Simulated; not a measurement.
# MnI2 (P-3m1): notebook

One crystal, MnI2, is run at these levels: LDA; tasks: single point, equation of state.

All numbers are computed with an electronic-structure code; they aren't measurements. Logs are shortened: lines on timing, memory, paths and dates and some standing lists are left out, and cuts for length are marked.

**1. The crystal as given**

It takes space group P-3m1 (No. 164, trigonal). The conventional cell has a = 4.160 Å, b = 4.160 Å, c = 6.820 Å, α = 90.00°, β = 90.00°, γ = 120.00°. I (site symmetry 3m) has 3 Mn at 2.95 Å as nearest neighbours. Mn (site symmetry -3m) is surrounded by 6 I at 2.95 Å.

**2. Single point, LDA, collinear spin, ferromagnetic start, 32.03 Å³/atom (volume scaled by 0.94)**

Contents of input.yaml:

```yaml
crystal:
  lattice:
    - [4.0750782123, 0.0, 0.0]
    - [-2.0375391061, 3.5291212542, 0.0]
    - [0.0, 0.0, 6.6807772614]
  atoms:
    - { symbol: I, position: [0.6666666667, 0.3333333333, 0.75] }
    - { symbol: I, position: [0.3333333333, 0.6666666667, 0.25] }
    - { symbol: Mn, position: [0.0, 0.0, 0.0], spin: 4.0 }
hamiltonian:
  xc: lda
  pseudopotentials: { kind: paw }
magnetization:
  spin_polarized: true
kpoints:
  mp_grid: { grid: [6, 6, 4] }
scf:
  occupations: { method: fermi_dirac, width: 0.05 }
output:
  forces: true
  stress: true
  eigenvalues: true
```

Potentials or basis: built-in PAW.

Started as:

```sh
> dft run input.yaml --threads 2 --pin off --max-ram 5632MiB --backend cpu --events-out ev --progress --plain --runs-dir out
```

The program printed:

```text
Warning: RAYON_NUM_THREADS=2 ignored (pool sized by the plan → 2); use --threads N
Engine: dft, x86_64-unknown-linux-gnu
Pseudopotentials: kind: paw
Pseudopotential: I, paw, valence charge 17, recommended cutoff 420 eV (normal), I.paw
Pseudopotential: Mn, paw, valence charge 15, recommended cutoff 420 eV (normal), Mn.paw
Functional definition: SPW92
  exchange = slater_x
  correlation = pw_c
Crystal: 3 atoms, lattice volume = 96.079 Å³
Basis set: ecut = 420 eV, 1859 PW (Γ)
Bands: 32, of which v1, the nominal top of the filled ones, is band 25 counted from 1 (24 counted from 0)
Symmetry: 12 space group operations
Space group: P-3m1 (ITA 164), of the structure as read, at distance tolerance 4.6e-5 Å
Magnetic group: BNS 164.85 (UNI 1315), of the structure as read, at distance tolerance 4.6e-5 Å
k-points: 24 of 144
Non-local potential: I, projectors of the file, l = 0: 2, l = 1: 2, l = 2: 2, l = 3: 2
Non-local potential: Mn, projectors of the file, l = 0: 3, l = 1: 2, l = 2: 3, l = 3: 1
PAW form: soft (Blöchl's): semilocal exchange-correlation on the pseudo side does not see the compensation charge
PAW frozen core: I, regenerated for the run's functional, and the local potential with it (the file was generated under x = pbe(κ = 0.804, μ = 0.2195149727645171), c = pbe(β = 0.06672455060314922))
PAW frozen core: Mn, regenerated for the run's functional, and the local potential with it (the file was generated under x = pbe(κ = 0.804, μ = 0.2195149727645171), c = pbe(β = 0.06672455060314922))
PAW one-centre angular grid: I, 590 points (default); XC on 64 Gauss nodes
PAW one-centre angular grid: Mn, 590 points (default); XC on 64 Gauss nodes
Initial density: superposition of atomic densities (chi_scale 0.1, normalization cell, long waves kept (reshape's long-wave potential 0.11 eV rms))
Starting moments: Σ|m| = 4 μB on 1 of 3 sites
Initial wavefunctions: pseudopotential atomic-orbital guess
Functional: x = slater, c = lda
SCF iter   1: F=—  HF=-18554.188336 eV  |F-HF|=—  |Δ(HF+E_count)|=         —  Δρ=5.75e-2 (↑5.75e-2 ↓4.28e-2)  dr2=1.70e1  dr2_m=9.75e-2  M=4.175 μB ∫|m|=4.176 μB  β_m=0.30  ethr=3.10e-3  ⟨swp⟩=7.4  Hψ=6779  notcnv=0
Mixer restart at iter 1: flushing history
preconditioner: auto → Kerker (q_TF=auto, 2.439 Å⁻¹)  [metal: Δε(μ)=0.008 eV  Ē_g=8.370 eV  σ=0.050 eV  W_gap=0.04  n_scr=22 (ndim 8)  ℏωp=17.4 eV  f_vac=0.059  D(μ)=4.38/eV (n_scr^D=36)]
spin=Collinear: Kerker preconditioning applied to the charge; magnetization (m = ρ↑ − ρ↓) channel mixes plain (no charge-response kernel on spin).
SCF iter   2: F=—  HF=-18554.091379 eV  |F-HF|=—  |Δ(HF+E_count)|=   9.70e-2  Δρ=3.06e-2 (↑3.06e-2 ↓1.63e-2)  dr2=4.19e0  dr2_m=2.39e-1  M=4.786 μB ∫|m|=4.786 μB  β_m=0.38  ethr=3.10e-3  ⟨swp⟩=3.6  Hψ=3614  notcnv=0  defer=64
SCF iter   3: F=—  HF=-18553.757703 eV  |F-HF|=—  |Δ(HF+E_count)|=   3.34e-1  Δρ=1.50e-2 (↑1.50e-2 ↓1.17e-2)  dr2=1.24e0  dr2_m=9.74e-2  M=4.977 μB ∫|m|=4.977 μB  β_m=0.54  ethr=3.10e-3  ⟨swp⟩=3.0  Hψ=2285  notcnv=0  defer=68
SCF iter   4: F=—  HF=-18553.463671 eV  |F-HF|=—  |Δ(HF+E_count)|=   2.94e-1  Δρ=4.46e-3 (↑3.89e-3 ↓4.46e-3)  dr2=1.21e-1  dr2_m=1.15e-3  M=5.000 μB ∫|m|=5.000 μB  β_m=0.77  ethr=2.53e-3  ⟨swp⟩=3.0  Hψ=2311  notcnv=0  defer=69
SCF iter   5: F=—  HF=-18553.496324 eV  |F-HF|=—  |Δ(HF+E_count)|=         —  Δρ=3.03e-3 (↑3.03e-3 ↓2.74e-3)  dr2=1.91e-2  dr2_m=6.02e-3  M=5.000 μB ∫|m|=5.000 μB  β_m=0.77  ethr=2.48e-4  ⟨swp⟩=2.7  Hψ=2369  notcnv=0  defer=77
Mixer restart at iter 5: flushing history
SCF iter   6: F=—  HF=-18553.493431 eV  |F-HF|=—  |Δ(HF+E_count)|=   2.89e-3  Δρ=1.06e-3 (↑9.80e-4 ↓1.06e-3)  dr2=9.13e-3  dr2_m=4.55e-4  M=5.000 μB ∫|m|=5.000 μB  β_m=0.89  ethr=3.91e-5  ⟨swp⟩=1.6  Hψ=1723  notcnv=0  defer=77
SCF iter   7: F=—  HF=-18553.492279 eV  |F-HF|=—  |Δ(HF+E_count)|=   1.15e-3  Δρ=6.84e-4 (↑6.84e-4 ↓5.58e-4)  dr2=3.82e-3  dr2_m=1.20e-5  M=5.000 μB ∫|m|=5.000 μB  β_m=0.91  ethr=1.86e-5  ⟨swp⟩=2.0  Hψ=2029  notcnv=0  defer=77
SCF iter   8: F=—  HF=-18553.492027 eV  |F-HF|=—  |Δ(HF+E_count)|=   2.52e-4  Δρ=7.52e-4 (↑7.52e-4 ↓2.45e-4)  dr2=1.31e-3  dr2_m=8.64e-5  M=5.000 μB ∫|m|=5.000 μB  β_m=0.88  ethr=7.79e-6  ⟨swp⟩=2.0  Hψ=2946  notcnv=0  defer=77
SCF iter   9: F=—  HF=-18553.491631 eV  |F-HF|=—  |Δ(HF+E_count)|=   3.97e-4  Δρ=1.53e-4 (↑9.94e-5 ↓1.53e-4)  dr2=1.29e-4  dr2_m=2.64e-6  M=5.000 μB ∫|m|=5.000 μB  β_m=0.93  ethr=2.67e-6  ⟨swp⟩=2.0  Hψ=2415  notcnv=0  defer=77
SCF iter  10: F=—  HF=-18553.491649 eV  |F-HF|=—  |Δ(HF+E_count)|=   1.87e-5  Δρ=9.44e-5 (↑3.22e-5 ↓9.44e-5)  dr2=1.41e-5  dr2_m=1.35e-6  M=5.000 μB ∫|m|=5.000 μB  β_m=0.95  ethr=2.63e-7  ⟨swp⟩=2.4  Hψ=2143  notcnv=0  defer=77
SCF iter  11: F=—  HF=-18553.491657 eV  |F-HF|=—  |Δ(HF+E_count)|=   8.05e-6  Δρ=2.26e-5 (↑1.21e-5 ↓2.26e-5)  dr2=2.25e-6  dr2_m=4.55e-8  M=5.000 μB ∫|m|=5.000 μB  β_m=0.98  ethr=2.89e-8  ⟨swp⟩=2.9  Hψ=2712  notcnv=0  defer=77
SCF iter  12: F=—  HF=-18553.491657 eV  |F-HF|=—  |Δ(HF+E_count)|=   8.70e-8  Δρ=7.07e-6 (↑6.32e-6 ↓7.07e-6)  dr2=2.44e-7  dr2_m=1.43e-8  M=5.000 μB ∫|m|=5.000 μB  β_m=0.99  ethr=4.60e-9  ⟨swp⟩=1.6  Hψ=1712  notcnv=0  defer=77
SCF iter  13: F=-18553.491657 eV  HF=-18553.491657 eV  |F-HF|=3.39e-8  |Δ(HF+E_count)|=   1.01e-7  Δρ=4.14e-6 (↑4.14e-6 ↓2.87e-6)  dr2=4.42e-8  dr2_m=7.41e-10  M=5.000 μB ∫|m|=5.000 μB  ethr=2.04e-10  ⟨swp⟩=11.3  Hψ=7836  notcnv=0
SCF 1 converged in 13 iterations: F = -18553.491657 eV  dr2 = 4.42e-8
SCF converged after 13 iterations
Magnetization: 4.9998 μB (26.9999 up, 22.0001 down)
Absolute magnetization: 5.0000 μB (∫|ρ↑−ρ↓|, with the PAW one-centre terms)
Spin contamination: 0.0082 ħ² per cell (⟨S²⟩ above its minimum at these occupations)
Per-site moments (μB) at R_I (Å): [(0.11963648466694456, 1.1901872345392637), (0.11963648466694443, 1.1901872345392637), (4.391901960281484, 1.1901872345392637)]
Free energy (F): -18553.491657 eV
Harris-Foulkes:  -18553.491657 eV  (|F-HF|=3.39e-8)
Internal energy: -18553.491584 eV  (E = F + TS)
E sigma→0 (E₀):  -18553.491621 eV
Entropy (-TS):   -0.000073 eV (-0.024 meV/atom)
Fermi energy:    7.517563 eV
--- Per-component energies (eV) ---
  E_band       = -1079.698162
  E_kinetic    = 678.609255
  E_local      = -6698.224623  (includes V_loc(G=0)·N_el)
  E_nonlocal   = 85.741409
  E_hartree    = 3200.435529
  E_xc         = -363.816020
  E_vxc        = -397.828558  (∫ρ·V_xc dr)
  E_paw        = -10569.453088  (= ΣΔE_a)
  E_vpaw       = -1148.857850  (= ΣTr[D̂ρ^β])
  E_aug_tail   = 0.000070  (compensation charges beyond the density's cutoff)
  E_ewald      = -4888.730500
  E_core_change = 1.946383  (= ΣΔE_core)
  E_smearing   = -0.000073  (= −TS)
  E_closure    = -0.000000  (closes the sum)
  Σ components = -18553.491657   (vs F -18553.491657, Δ=0.00e0)
--- Forces (eV/Å), atoms counted from 1 ---
  atom   1  I     -0.00000000     0.00000000     0.40091226
  atom   2  I      0.00000000    -0.00000000    -0.40091226
  atom   3  Mn     0.00000000     0.00000000     0.00000000
  max |Σ_I F_I| component: 5.55e-17 eV/Å
--- Stress (GPa, compression-positive) ---
       -2.234047       0.000000      -0.000000
        0.000000      -2.234047      -0.000000
       -0.000000      -0.000000      -2.347653
  P = ⅓ Tr σ = -2.2719 GPa (-22.719 kbar)
--- Band table (eV; the first three rows and the last of 48) ---
  k-point 0 ↑: bands = ["-73.5121", "-42.6225", "-42.6225", "-42.6093", "-37.5399", "-37.5399", "-37.5396", "-37.5396", "-37.5328", "-37.5328", "-37.5319", "-37.5319", "-37.5290", "-37.5286", "-6.2465", "-5.4112", "2.0417", "3.6770", "3.6770", "4.5815", "4.5815", "4.7861", "6.1646", "6.1646", "6.2363", "7.0469", "7.0469", "9.8151", "10.9490", "13.1845", "13.1845", "14.9582"]
  k-point 1 ↑: bands = ["-73.5121", "-42.6225", "-42.6225", "-42.6093", "-37.5398", "-37.5398", "-37.5396", "-37.5396", "-37.5328", "-37.5328", "-37.5320", "-37.5320", "-37.5290", "-37.5287", "-6.1596", "-5.5341", "2.4008", "3.6880", "3.6880", "4.5807", "4.5807", "4.7418", "5.4980", "6.0819", "6.0819", "7.1393", "7.1393", "10.5265", "11.0524", "13.0615", "13.0615", "14.6599"]
  k-point 2 ↑: bands = ["-73.5121", "-42.6225", "-42.6225", "-42.6093", "-37.5398", "-37.5398", "-37.5397", "-37.5397", "-37.5326", "-37.5326", "-37.5322", "-37.5322", "-37.5289", "-37.5288", "-6.0168", "-5.7119", "2.9592", "3.6992", "3.6992", "4.3929", "4.5800", "4.5800", "4.9815", "6.0103", "6.0103", "7.2209", "7.2209", "11.0918", "11.2433", "12.9492", "12.9492", "14.3844"]
  k-point 23 ↓: bands = ["-68.9916", "-38.2208", "-38.2208", "-38.2049", "-37.5122", "-37.5118", "-37.5118", "-37.5106", "-37.5062", "-37.5052", "-37.5052", "-37.5050", "-37.5017", "-37.5017", "-5.1082", "-5.1082", "3.2092", "3.3058", "3.3058", "3.9497", "5.2792", "5.2792", "8.4218", "8.5419", "8.5419", "9.3832", "9.3832", "12.0790", "12.4188", "12.4188", "13.6219", "15.1611"]
```

Run time: 5.9 s. Hardware: 2 threads of Intel Xeon Platinum 8375C at 2.90GHz (Ice Lake), shared host; peak memory 0.5 GiB.

Results:

* Free energy: -18553.4917 eV
* Pressure: -2.3 GPa
* Largest force: 0.401 eV/Å
* Band gap on the k mesh: 0.65 eV, indirect (least direct gap 0.81 eV)
* Net moment: 5.00 μB per cell
* Absolute moment: 5.00 μB per cell
* Site moments: I +0.12; Mn +4.39 μB

Caveat: spin-orbit coupling is left out, which moves the levels of the heavy elements; the cell's inner coordinates are idealised or old, which leaves forces on the atoms; the PAW data sets come from PBE, with cores solved anew for the run's functional, which leaves a small shift of forces and pressure.

**3. Single point, LDA, collinear spin, ferromagnetic start, 32.71 Å³/atom (volume scaled by 0.96)**

Edit input.yaml of step 2 so:

```diff
@@ -2,5 +2,5 @@
   lattice:
-    - [4.0750782123, 0.0, 0.0]
-    - [-2.0375391061, 3.5291212542, 0.0]
-    - [0.0, 0.0, 6.6807772614]
+    - [4.1037768917, 0.0, 0.0]
+    - [-2.0518884458, 3.5539750396, 0.0]
+    - [0.0, 0.0, 6.7278265388]
   atoms:
```

Potentials or basis: built-in PAW.

Started as:

```sh
> dft run input.yaml --threads 2 --pin off --max-ram 5632MiB --backend cpu --events-out ev --progress --plain --runs-dir out
```

Wall time 6.3 s (2 threads of Intel Xeon Platinum 8375C at 2.90GHz (Ice Lake), shared host); peak memory 0.5 GiB.

It converged, with:

- Free energy: -18553.4585 eV
- Pressure: -2.9 GPa
- Largest force: 0.494 eV/Å
- Band gap on the k mesh: 0.73 eV, indirect (least direct gap 0.88 eV)
- Net moment: 5.00 μB per cell
- Absolute moment: 5.00 μB per cell
- Site moments: I +0.12; Mn +4.41 μB

Caveat: spin-orbit coupling is left out, which moves the levels of the heavy elements; the cell's inner coordinates are idealised or old, which leaves forces on the atoms; the PAW data sets come from PBE, with cores solved anew for the run's functional, which leaves a small shift of forces and pressure.

**4. Single point, LDA, collinear spin, ferromagnetic start, 33.39 Å³/atom (volume scaled by 0.98)**

Edit input.yaml of step 3 so:

```diff
@@ -2,5 +2,5 @@
   lattice:
-    - [4.1037768917, 0.0, 0.0]
-    - [-2.0518884458, 3.5539750396, 0.0]
-    - [0.0, 0.0, 6.7278265388]
+    - [4.1320796957, 0.0, 0.0]
+    - [-2.0660398478, 3.5784859869, 0.0]
+    - [0.0, 0.0, 6.7742268087]
   atoms:
```

Started as:

```sh
> dft run input.yaml --threads 2 --pin off --max-ram 5632MiB --backend cpu --events-out ev --progress --plain --runs-dir out
```

Wall time 6.9 s (2 threads of Intel Xeon Platinum 8375C at 2.90GHz (Ice Lake), shared host); peak memory 0.5 GiB.

Results (log left out):

| Item | Value |
| --- | --- |
| Free energy | -18553.4178 eV |
| Pressure | -3.5 GPa |
| Largest force | 0.579 eV/Å |
| Band gap on the k mesh | 0.81 eV, indirect (least direct gap 0.95 eV) |
| Net moment | 5.00 μB per cell |
| Absolute moment | 5.00 μB per cell |
| Site moments | I +0.11; Mn +4.43 μB |

Caveat: spin-orbit coupling is left out, which moves the levels of the heavy elements; the cell's inner coordinates are idealised or old, which leaves forces on the atoms; the PAW data sets come from PBE, with cores solved anew for the run's functional, which leaves a small shift of forces and pressure.

**5. Single point, LDA, collinear spin, ferromagnetic start, 34.07 Å³/atom**

Edit input.yaml of step 4 so:

```diff
@@ -2,5 +2,5 @@
   lattice:
-    - [4.1320796957, 0.0, 0.0]
-    - [-2.0660398478, 3.5784859869, 0.0]
-    - [0.0, 0.0, 6.7742268087]
+    - [4.16, 0.0, 0.0]
+    - [-2.08, 3.6026656797, 0.0]
+    - [0.0, 0.0, 6.82]
   atoms:
```

Started as:

```sh
> dft run input.yaml --threads 2 --pin off --max-ram 5632MiB --backend cpu --events-out ev --progress --plain --runs-dir out
```

It took 7.1 s on 2 threads of Intel Xeon Platinum 8375C at 2.90GHz (Ice Lake), shared host; peak memory 0.5 GiB.

It converged, with:

```yaml
Free_energy: -18553.3704 eV
Pressure: -4.0 GPa
Largest_force: 0.658 eV/Å
Band_gap_on_the_k_mesh: 0.87 eV, indirect (least direct gap 1.01 eV)
Net_moment: 5.00 μB per cell
Absolute_moment: 5.00 μB per cell
Site_moments: I +0.11; Mn +4.45 μB
```

Caveat: spin-orbit coupling is left out, which moves the levels of the heavy elements; the cell's inner coordinates are idealised or old, which leaves forces on the atoms; the PAW data sets come from PBE, with cores solved anew for the run's functional, which leaves a small shift of forces and pressure.

**6. Single point, LDA, collinear spin, ferromagnetic start, 34.75 Å³/atom (volume scaled by 1.02)**

Edit input.yaml of step 5 so:

```diff
@@ -2,5 +2,5 @@
   lattice:
-    - [4.16, 0.0, 0.0]
-    - [-2.08, 3.6026656797, 0.0]
-    - [0.0, 0.0, 6.82]
+    - [4.1875504718, 0.0, 0.0]
+    - [-2.0937752359, 3.6265250881, 0.0]
+    - [0.0, 0.0, 6.8651668792]
   atoms:
```

Potentials or basis: built-in PAW.

Started as:

```sh
> dft run input.yaml --threads 2 --pin off --max-ram 5632MiB --backend cpu --events-out ev --progress --plain --runs-dir out
```

Wall time 6.8 s (2 threads of Intel Xeon Platinum 8375C at 2.90GHz (Ice Lake), shared host); peak memory 0.51 GiB.

Results (log left out):

- Free energy: -18553.3170 eV
- Pressure: -4.4 GPa
- Largest force: 0.730 eV/Å
- Band gap on the k mesh: 0.94 eV, indirect (least direct gap 1.07 eV)
- Net moment: 5.00 μB per cell
- Absolute moment: 5.00 μB per cell
- Site moments: I +0.11; Mn +4.47 μB

Caveat: spin-orbit coupling is left out, which moves the levels of the heavy elements; the cell's inner coordinates are idealised or old, which leaves forces on the atoms; the PAW data sets come from PBE, with cores solved anew for the run's functional, which leaves a small shift of forces and pressure.

**7. Single point, LDA, collinear spin, ferromagnetic start, 35.43 Å³/atom (volume scaled by 1.04)**

Edit input.yaml of step 6 so:

```diff
@@ -2,5 +2,5 @@
   lattice:
-    - [4.1875504718, 0.0, 0.0]
-    - [-2.0937752359, 3.6265250881, 0.0]
-    - [0.0, 0.0, 6.8651668792]
+    - [4.2147431199, 0.0, 0.0]
+    - [-2.1073715599, 3.6500746122, 0.0]
+    - [0.0, 0.0, 6.9097471341]
   atoms:
```

Started as:

```sh
> dft run input.yaml --threads 2 --pin off --max-ram 5632MiB --backend cpu --events-out ev --progress --plain --runs-dir out
```

Wall time 6.8 s (2 threads of Intel Xeon Platinum 8375C at 2.90GHz (Ice Lake), shared host); peak memory 0.51 GiB.

It converged, with:

* Free energy: -18553.2586 eV
* Pressure: -4.8 GPa
* Largest force: 0.796 eV/Å
* Band gap on the k mesh: 1.00 eV, indirect (least direct gap 1.13 eV)
* Net moment: 5.00 μB per cell
* Absolute moment: 5.00 μB per cell
* Site moments: I +0.10; Mn +4.48 μB

Caveat: spin-orbit coupling is left out, which moves the levels of the heavy elements; the cell's inner coordinates are idealised or old, which leaves forces on the atoms; the PAW data sets come from PBE, with cores solved anew for the run's functional, which leaves a small shift of forces and pressure.

**8. Single point, LDA, collinear spin, ferromagnetic start, 36.11 Å³/atom (volume scaled by 1.06)**

Edit input.yaml of step 7 so:

```diff
@@ -2,5 +2,5 @@
   lattice:
-    - [4.2147431199, 0.0, 0.0]
-    - [-2.1073715599, 3.6500746122, 0.0]
-    - [0.0, 0.0, 6.9097471341]
+    - [4.2415893413, 0.0, 0.0]
+    - [-2.1207946706, 3.6733241219, 0.0]
+    - [0.0, 0.0, 6.9537594489]
   atoms:
```

Started as:

```sh
> dft run input.yaml --threads 2 --pin off --max-ram 5632MiB --backend cpu --events-out ev --progress --plain --runs-dir out
```

Wall time 7.7 s (2 threads of Intel Xeon Platinum 8375C at 2.90GHz (Ice Lake), shared host); peak memory 0.51 GiB.

It converged, with:

| Quantity | Value |
| --- | --- |
| Free energy | -18553.1956 eV |
| Pressure | -5.1 GPa |
| Largest force | 0.858 eV/Å |
| Band gap on the k mesh | 1.05 eV, indirect (least direct gap 1.18 eV) |
| Net moment | 5.00 μB per cell |
| Absolute moment | 5.00 μB per cell |
| Site moments | I +0.10; Mn +4.50 μB |

Caveat: spin-orbit coupling is left out, which moves the levels of the heavy elements; the cell's inner coordinates are idealised or old, which leaves forces on the atoms; the PAW data sets come from PBE, with cores solved anew for the run's functional, which leaves a small shift of forces and pressure.

**9. Equation of state, LDA, collinear spin, ferromagnetic start**

Potentials or basis: built-in PAW.

No new run: the results of the series are fitted here.

What came out:

- Equilibrium volume: 30.13 Å³/atom (rough: see the caveat)
- Bulk modulus at fixed shape and positions: 43 GPa (rough)

Energy against volume, from the lowest point:
```
volume (Å³/atom)  energy (meV/atom)
          32.026               0.00
          32.708              11.04
          33.389              24.62
          34.071              40.43
          34.752              58.21
          35.433              77.70
          36.115              98.70
```

Caveat: the minimum lies near or beyond the end of the volumes run; the cell was scaled at fixed shape and fractional positions, which overstates the stiffness of a crystal with free parameters, most of all of layers and chains; the cell's inner coordinates are idealised or old, which leaves forces on the atoms. The run has no spin-orbit coupling, so splittings on I are missing.
